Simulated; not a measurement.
## How the functional moves the response of TlBr (Pm-3m) (PBEsol, r²SCAN)

```xyz
2
Lattice="3.9145 0.0000 0.0000 0.0000 3.9145 0.0000 0.0000 0.0000 3.9145" Properties=species:S:1:pos:R:3 pbc="T T T"
Tl    0.0000    0.0000    0.0000
Br    1.9573    1.9573    1.9573
```

This cell (29.99 Å³ an atom) was relaxed by PAW under PBEsol, and each functional gets its own cell relaxed so. Quantity: Kohn-Sham band edges (generalised Kohn-Sham for r²SCAN; the gap between refined extrema, the direct gap on the fine mesh).

Runs: (1) PBEsol, all-electron LAPW, scalar-relativistic; k mesh 6×6×6, fixed occupations, basis error target 1 meV/atom. (2) r²SCAN, all-electron LAPW, scalar-relativistic; k mesh 6×6×6, fixed occupations, basis error target 1 meV/atom.

Under PBEsol: gap = 1.59 eV, least direct gap = 1.59 eV, electron conductivity mass = 0.175 mₑ, ε∞ without local fields (PAW) = 7.27.

Task: Which way does r²SCAN move the volume, and by how much?

Result: a = 3.996 Å, 31.92 Å³ an atom: 6.4 % larger.

Task: What does r²SCAN give for these quantities?

Result: 

| quantity | PBEsol | r²SCAN | change |
| --- | --- | --- | --- |
| gap | 1.59 eV | 2.33 eV | +47 % |
| least direct gap | 1.59 eV | 2.33 eV | +47 % |
| electron conductivity mass | 0.175 mₑ | 0.219 mₑ | +26 % |
| ε∞ without local fields (PAW) | 7.27 | 5.70 | -22 % |

Keep in mind: no spin-orbit coupling on heavy atoms; two errors of opposite sign act on the gap: semilocal levels put it low, and leaving out spin-orbit coupling puts it high by tenths of an eV.

Timing: 6 timed runs behind this (inputs of 2 atoms) needed 12 to 97 s of wall time each (median 37 s), on one thread of Arm Neoverse V2 or Intel Xeon Platinum 8488C (Sapphire Rapids). For example: PBEsol band structure (2 runs), 22 to 52 s each; r2SCAN band structure (2 runs), 68 to 97 s each. Each time covers all that its run computed. The hosts were shared, so the times are rough. The program was a development build.
